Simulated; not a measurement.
Stress against strain in Li3Sb

```yaml
crystal:
  lattice:
    - [0.00000, 3.27950, 3.27950]
    - [3.27950, 0.00000, 3.27950]
    - [3.27950, 3.27950, 0.00000]
  atoms:
    - { symbol: Li, position: [0.50000, 0.50000, 0.50000] }
    - { symbol: Li, position: [0.25000, 0.25000, 0.25000] }
    - { symbol: Li, position: [0.75000, 0.75000, 0.75000] }
    - { symbol: Sb, position: [0.00000, 0.00000, 0.00000] }
```

Atoms are numbered in the order listed.

The cell comes from COD entry 1011380, which wasn't checked; take it as a given geometry. It is an old determination, and later ones may differ.

Spin–orbit coupling is left out, though it moves levels of the heavy atoms by tenths of an eV or more.

Level of theory: DFT, LDA, all-electron LAPW, scalar-relativistic.

Sampling and basis: a Γ-centred 11×11×11 k mesh, Fermi–Dirac smearing of 0.08 eV, basis error target 0.5 meV/atom, no spin polarisation.

The strain is applied along the Cartesian axes of the cell as listed (the other components stay zero). Fractional coordinates are held (clamped ions).

σ is the change of stress from the unstrained cell, whose pressure is -2.59 GPa (positive in compression); in σ tension is positive, so slopes are stress–strain coefficients at that pressure.

Only quantities that a quadratic follows smoothly over the whole series are listed; rougher ones are left out.

```csv
εzz,σzz (GPa),σxx (GPa)
-0.0200,-0.84,-0.43
0.0000,0.00,0.00
0.0100,0.38,0.20
0.0200,0.73,0.38
```

(1) Fit the series and read off the stiffness at zero strain.

(2) One run, at εzz = -0.0100, is withheld. Predict its row.

Answers

(1) Least-squares fits y = p0 + p1 x + p2 x² to the rows give σzz (GPa): p1 = 39.3, p2 = -140; σxx (GPa): p1 = 20.3, p2 = -66. So C11 = 39 GPa and C12 = 20 GPa, which gives B = (C11 + 2 C12)/3 = 26 GPa.

(2) The fits give -0.41, -0.21; the run gave -0.41, -0.21.

Timing: 5 timed runs behind this (inputs of 4 atoms) took 12 to 28 s of wall time each (median 26 s), on one thread of Arm Neoverse V1 or Intel Xeon 6975P-C (Granite Rapids). Launch command: `dft run input.yaml --threads 1 --pin off --max-ram 4096MiB --backend cpu --events-out ev --progress --plain --runs-dir out`. The hosts were shared with other jobs. The program was a development build.
